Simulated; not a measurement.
Crystal: ZrGeSe.

```
CELL_PARAMETERS angstrom
3.69000 0.00000 0.00000
0.00000 3.69000 0.00000
0.00000 0.00000 8.24000
ATOMIC_POSITIONS crystal
Zr 0.50000 0.00000 0.73200
Zr 0.00000 0.50000 0.26800
Se 0.50000 0.00000 0.38200
Se 0.00000 0.50000 0.61800
Ge 0.50000 0.50000 0.00000
Ge 0.00000 0.00000 0.00000
```

- Program: an electronic-structure code
- Task: relaxation of cell and atoms
- Functional: r2SCAN
- Potentials or basis: built-in PAW
- Cutoff: 500 eV (not typed: the program's choice for these potentials)
- k mesh: 7 × 7 × 4
- Occupations: fermi-dirac, width 0.05 eV
- Spin: no spin polarisation
- Hubbard terms: Zr d U = 2 eV

At the start: volume 18.70 Å³/atom.

How do energy, volume and symmetry change on relaxing?

It ends after 6 steps and the volume is 19.57 Å³/atom (+4.7 %); space group P4/nmm (No. 129, to 0.05 Å).

Step by step:
```
step  energy change (eV)  largest force (eV/Å)  volume (Å³)
   1              0.0000                0.6505       112.20
   2             -0.1133                0.1202       117.26
   3             -0.1156                0.0385       117.44
   4             -0.1158                0.0091       117.47
   5             -0.1159                0.0005       117.45
   6             -0.1178                0.0006       117.45
```

Final structure:
```cif
data_structure
_symmetry_space_group_name_H-M 'P 1'
_symmetry_Int_Tables_number 1
_cell_length_a 3.7459
_cell_length_b 3.7459
_cell_length_c 8.3701
_cell_angle_alpha 90.000
_cell_angle_beta 90.000
_cell_angle_gamma 90.000
_cell_volume 117.45
loop_
_atom_site_label
_atom_site_type_symbol
_atom_site_fract_x
_atom_site_fract_y
_atom_site_fract_z
_atom_site_occupancy
Zr1 Zr 0.50000 0.00000 0.73899 1
Zr2 Zr 0.00000 0.50000 0.26101 1
Se1 Se 0.50000 0.00000 0.37787 1
Se2 Se 0.00000 0.50000 0.62213 1
Ge1 Ge 0.50000 0.50000 0.00000 1
Ge2 Ge 0.00000 0.00000 0.00000 1
```

Caveat: the plane-wave basis is chosen anew once the cell has moved, so the energies of steps on either side of that aren't comparable; U without spin polarisation on a metal has little footing; the PAW data sets come from PBE, with cores solved anew for the run's functional, which leaves a small shift of forces and pressure.

Cost: the r2SCAN+U cell relaxation behind this (6 atoms in its input) took 2.7 min (wall time) on 2 threads of Arm Neoverse V1, with a peak memory of 0.94 GiB. The command was `dft run input.yaml --threads 2 --pin off --max-ram 5632MiB --backend cpu --events-out ev --progress --plain --runs-dir out`. The host was shared, and the program was a development build.
